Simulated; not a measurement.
Predict the output of the script below (Python API).

Contents of `POSCAR_tipbo3`:
```text
TiPbO3
1.0
   3.96390000    0.00000000    0.00000000
   0.00000000    3.96390000    0.00000000
   0.00000000    0.00000000    3.96390000
Ti Pb O
1 1 3
Direct
   0.50000000    0.50000000    0.50000000
   0.00000000    0.00000000    0.00000000
   0.00000000    0.50000000    0.50000000
   0.50000000    0.00000000    0.50000000
   0.50000000    0.50000000    0.00000000
```

`xc.py`
```python
import warnings

import dft as az
from ase.io import read
import pandas as pd

warnings.simplefilter('ignore', az.DeckWarning)

atoms = read('POSCAR_tipbo3', format='vasp')
tipbo3 = az.Crystal.from_ase(atoms)

base = (
    tipbo3.calculation()
    .scf(tolerance=1e-07)
    .occupations('fixed')
    .basis(470)
    .kpoints(length=14)
    .forces()
    .stress()
)

rows = []
for value in ['rpbe', 'pbe', 'blyp', 'lda', 'r2scan']:
    r = base.functional(value).run(threads=1).report
    rows.append((value, r['free_energy_ev'] / len(r['lattice']['sites']), r['n_iterations'], sum(r['stress_gpa'][i][i] for i in range(3)) / 3, max(abs(f) for row in r['forces_ev_ang'] for f in row), r['n_kpoints']))

table = pd.DataFrame(rows, columns=['functional', 'F/atom (eV)', 'iterations', 'P (GPa)', 'max component (eV/A)', 'k-points'])
print(table.round(5).to_string(index=False))
```

```console
$ python xc.py
functional  F/atom (eV)  iterations   P (GPa)  max component (eV/A)  k-points
      rpbe  -3227.40325           7   4.71337                   0.0        10
       pbe  -3222.46653           6   0.42363                   0.0        10
      blyp  -3230.58536           7   5.85483                   0.0        10
       lda  -3144.52913           7 -10.88791                   0.0        10
    r2scan  -3227.14484           8  -3.95134                   0.0        10
```

Caveats:
- The cutoff lies under the one recommended for these potentials in some of the runs.
- No spin polarisation was allowed.
- Under the recommended cutoff a pressure can be off by several GPa, even in sign.
- The program warned that this SCF threshold is loose for forces or stresses.
- Forces vanish by symmetry here and test nothing.
- Of the deposited cell: it was measured well above room temperature.
- Pressure is positive in compression.
- Spin-orbit coupling, which matters for elements this heavy, is left out.
- The structure is a deposited one; some such entries were measured under pressure or heat, so a shift against it needn't be the functional's error alone.
- Total energies of different functionals can't be compared; pressures, moments and gaps at this one structure can.
- The script silences the warnings on its input, which a real study should read.
- Finished in 9.5 s on 1 thread of Arm Neoverse V2, with other jobs on the host, peak memory 0.6 GiB.

(Lines on the test bed's own set-up are left out of the output.)
